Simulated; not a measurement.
The system is ThSi2Au2.

```
CELL_PARAMETERS angstrom
-2.14750 2.14750 5.17350
2.14750 -2.14750 5.17350
2.14750 2.14750 -5.17350
ATOMIC_POSITIONS crystal
Th 0.00000 0.00000 0.00000
Au 0.25000 0.75000 0.50000
Au 0.75000 0.25000 0.50000
Si 0.62500 0.62500 0.00000
Si 0.37500 0.37500 0.00000
```

| Item | Value |
| --- | --- |
| Program | unnamed code |
| Task | single point |
| Functional | PBE |
| Potentials or basis | built-in PAW |
| Cutoff | 420 eV (not typed: the program's choice for these potentials) |
| k mesh | 9 × 9 × 9 |
| Occupations | fermi-dirac, width 0.05 eV |
| Spin | no spin polarisation |

On this cell: pressure 3.9 GPa; largest force 1.956 eV/Å; band gap on the k mesh none (metal or under the smearing width).

The same run follows on a disturbed copy (atoms moved at random, drawn with an rms of 0.05 Å):

```
Th Au Si
1.0
    -2.14750    2.14750    5.17350
     2.14750   -2.14750    5.17350
     2.14750    2.14750   -5.17350
Th Au Si
1 2 2
Direct
  0.00043 0.98568 0.99038
  0.25665 0.75478 0.50131
  0.75799 0.26550 0.51732
  0.62935 0.62940 0.01123
  0.37384 0.38172 0.00702
```

**Question.** What does the disturbed cell give?

**Answer.** The energy (extrapolated to zero smearing) moves by +7.6 meV/atom; pressure 4.2 GPa; largest force 2.128 eV/Å; band gap on the k mesh none (metal or under the smearing width).

Forces in eV/Å, atoms in the order of the input:
```
Th   0.369 -0.004  0.416
Au   0.344  0.155 -0.357
Au  -0.330 -0.211 -0.318
Si   0.087 -0.131 -1.808
Si  -0.470  0.191  2.067
```

Stress tensor (GPa, compression positive):
```
 6.71  0.02 -0.48
 0.02  6.59  0.32
-0.48  0.32 -0.64
```

Caveats: spin-orbit coupling is left out, which moves the levels of the heavy elements; the cell's inner coordinates are idealised or old, which leaves forces on the atoms.

Time and hardware: of two timed runs behind this (PBE single point; inputs of 5 atoms), the shorter took 7.2 s of wall time and the longer 56 s, on 2 threads of Arm Neoverse V2. Launch command: `dft run input.yaml --threads 2 --pin off --max-ram 5120MiB --backend cpu --events-out ev --progress --plain --runs-dir out`. The hosts were shared, and the program was a development build.
